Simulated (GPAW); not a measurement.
## Ta2O5 in GPAW: the effect of functional

Crystal: Ta2O5.

```
Ta O
1.0
     3.40078    0.00000    0.00000
    -0.00806    3.86025    0.00000
    -0.69986   -0.10829    8.18171
Ta O
2 5
Direct
  0.51129 0.99623 0.53826
  0.90726 0.00856 0.98015
  0.58029 0.00034 0.77399
  0.98289 0.98619 0.43012
  0.47247 0.00858 0.10143
  0.49368 0.49348 0.54791
  0.99212 0.50661 0.95813
```

The cell comes from a database or a generator and needn't be the stable form of this composition.

Alike in all runs:

| Item | Value |
| --- | --- |
| Program | GPAW 26.7.0 |
| Task | dielectric tensor |
| Cutoff | 650 eV |
| Basis | pw |
| k mesh | 5 × 4 × 2 |
| Occupations | fermi-dirac, width 0.001 eV |
| Spin | no spin polarisation |

```tsv
functional	potentials or basis	gap on the mesh (eV)	dielectric constant (mean)
LDA	the program's PAW data sets (release 1.2.1) made for this functional	?	?
AM05	PAW data sets generated in the run's folder for this functional	2.49	4.06
PBEsol	PAW data sets generated in the run's folder for this functional	2.49	4.09
```

Question: What does the run with functional LDA give?

Answer: gap on the mesh 2.44 eV; dielectric constant 4.15 mean.

Caveats: all runs use coarse meshes; the long-wavelength limit can be off by several per cent where d states take part; spin-orbit coupling is left out, which moves the levels of the heavy elements; an odd mesh through Γ misses points on the zone boundary, where band edges often lie.

Cost: 3 timed runs behind this (inputs of 7 atoms) took 4.2 to 4.3 min of wall time each, on one thread of Arm Neoverse V1. The hosts were shared, so the times are rough.
